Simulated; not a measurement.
Density of states of FeS (P4/nmm, a = 3.566 Å, b = 3.566 Å, c = 4.865 Å, α = 90.00°, β = 90.00°, γ = 90.00°), in states per eV and primitive cell, averaged over bins of 0.5 eV. Computed with an electronic-structure code, DFT PBE+D3(BJ), scalar-relativistic, plane waves, PAW.

Cutoff 420 eV; k points 12×12×10 on the computed 4-atom cell (Γ-centred); Gaussian smearing, width 0.10 eV; no spin polarisation.

The cell is relaxed at this level. The states (both spins) are summed by tetrahedra on a 18×18×15 mesh at the self-consistent density. Energies are bin centres; the table starts no lower than −8 eV and ends at 6 eV, or lower where the solved bands end.

It is a metal at this level.

| E − E_F (eV) | total | Fe 3d | S 3p | Fe 4s | S 3s |
| --- | --- | --- | --- | --- | --- |
| -6.60 | 1.93 | 0.38 | 1.20 | 0.28 | 0.03 |
| -6.10 | 4.40 | 0.89 | 2.90 | 0.41 | 0.12 |
| -5.60 | 1.49 | 0.42 | 0.92 | 0.09 | 0.04 |
| -5.10 | 3.26 | 1.03 | 2.07 | 0.07 | 0.04 |
| -4.60 | 5.91 | 2.07 | 3.54 | 0.08 | 0.11 |
| -4.10 | 6.08 | 1.86 | 3.90 | 0.03 | 0.14 |
| -3.60 | 0.93 | 0.13 | 0.73 | 0.00 | 0.03 |
| -3.10 | 0.82 | 0.80 | 0.01 | 0.00 | 0.00 |
| -2.60 | 1.44 | 1.35 | 0.02 | 0.01 | 0.00 |
| -2.10 | 3.08 | 2.72 | 0.10 | 0.01 | 0.04 |
| -1.60 | 2.82 | 2.45 | 0.21 | 0.00 | 0.05 |
| -1.10 | 5.59 | 4.97 | 0.38 | 0.02 | 0.07 |
| -0.60 | 8.20 | 7.36 | 0.50 | 0.06 | 0.08 |
| -0.10 | 2.60 | 2.21 | 0.29 | 0.01 | 0.01 |
| 0.40 | 1.39 | 0.96 | 0.34 | 0.01 | 0.01 |
| 0.90 | 2.69 | 1.82 | 0.69 | 0.04 | 0.01 |
| 1.40 | 6.17 | 3.97 | 1.78 | 0.07 | 0.08 |
| 1.90 | 3.43 | 1.88 | 1.37 | 0.02 | 0.04 |
| 2.40 | 1.69 | 0.80 | 0.83 | 0.01 | 0.01 |
| 2.90 | 0.08 | 0.03 | 0.04 | 0.00 | 0.00 |
| 3.40 | 0.00 | 0.00 | 0.00 | 0.00 | 0.00 |
| 3.90 | 0.01 | 0.00 | 0.00 | 0.00 | 0.00 |
| 4.40 | 0.07 | 0.00 | 0.01 | 0.03 | 0.02 |
| 4.90 | 0.16 | 0.00 | 0.02 | 0.08 | 0.04 |
| 5.40 | 0.51 | 0.02 | 0.07 | 0.19 | 0.08 |

The columns after the total are the main Löwdin projections on the occupied valence shells of the potentials; 2 others are left out. The rest of the total lies in those, in shells that are empty in the free atom, which aren't projected, and between the atoms.

A ferromagnetic start lost its moments in a first run, so spin was left out; other magnetic orders weren't tried.

This form isn't the usual stable structure of the compound.

A run of the PBE+D3(BJ) single point behind this (4 atoms in its input) took 61 s of wall time on one thread of Intel Xeon Platinum 8559C (Emerald Rapids). Launch command: `dft run input.yaml --threads 1 --pin off --max-ram 2560MiB --backend cpu --events-out ev --progress --plain --runs-dir out`. The host was shared with other jobs. The program was a development build.
